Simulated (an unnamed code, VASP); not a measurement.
# SnS2: VASP beside the unnamed code

File INCAR:

```
SYSTEM = SnS2
  PREC = Accurate
  ENCUT = 520
  EDIFF = 1E-7
  ISMEAR = 0
  SIGMA = 0.05
  LREAL = .FALSE.
  LASPH = .TRUE.
  NELM = 80
  ALGO = Fast
  ISIF = 2
  LWAVE = .FALSE.
  LCHARG = .FALSE.
  LDIPOL = .TRUE.
  IDIPOL = 3
  DIPOL = 0.5 0.5 0.394
  GGA = PE
  IVDW = 12
  NBANDS = 35
```

Contents of KPOINTS:

```
regular mesh
0
G
  9 9 1
  0 0 0
```

POSCAR

```
SnS2
1.0
    3.6646491341      0.0000000000      0.0000000000
   -1.8323245670      3.1736792461      0.0000000000
    0.0000000000      0.0000000000     23.4365428626
S Sn
4 2
Direct
    0.0000000000      0.0000000000      0.1920078412
    0.6666666667      0.3333333333      0.3186592611
    1.0000000000      1.0000000000      0.4697054295
    1.6666666667      1.3333333333      0.5963568494
    0.3333333333      0.6666666667      0.2553340243
    1.3333333333      1.6666666667      0.5330316126
```

Input for the unnamed code:

```yaml
crystal:
  lattice:
    - [3.6646491341, 0.0, 0.0]
    - [-1.832324567, 3.1736792461, 0.0]
    - [0.0, 0.0, 23.4365428626]
  atoms:
    - { symbol: S, position: [0.0, 0.0, 0.1920078412] }
    - { symbol: Sn, position: [0.3333333333, 0.6666666667, 0.2553340243] }
    - { symbol: S, position: [0.6666666667, 0.3333333333, 0.3186592611] }
    - { symbol: S, position: [1.0, 1.0, 0.4697054295] }
    - { symbol: Sn, position: [1.3333333333, 1.6666666667, 0.5330316126] }
    - { symbol: S, position: [1.6666666667, 1.3333333333, 0.5963568494] }
basis:
  ecutwfc: 420
kpoints:
  mp_grid: { grid: [9, 9, 1] }
hamiltonian:
  xc: pbe
  dispersion: d3bj
scf:
  occupations: { method: gaussian, width: 0.05 }
output:
  forces: true
  eigenvalues: true
efield:
  axis: 3
  dipole_correction: true
  ramp_width: 0.04
```

Alike in both runs: task single point; functional PBE; dispersion D3(BJ); k mesh 9 × 9 × 1; occupations gaussian, width 0.05 eV; no spin polarisation.

|  | VASP | unnamed code |
| --- | --- | --- |
| version | VASP 6.6.1 | unnamed code |
| potentials or method | VASP PAW PBE potentials, release 64 (S, Sn_d) | scalar-relativistic, plane waves, PAW |
| plane-wave cutoff (eV) | 520 | 420 |
| valence electrons in the cell | 52 | 52 |

```csv
,VASP,unnamed code,unnamed code less VASP
gap on the k mesh at the Fermi level (eV),1.59,1.59,+0.001
least direct gap on the mesh (eV),1.82,1.83,+0.001
rms of the force components (eV/Å),0.021,0.023,+0.0015
```

Caveats: spin-orbit coupling is left out, which moves the levels of the heavy elements.
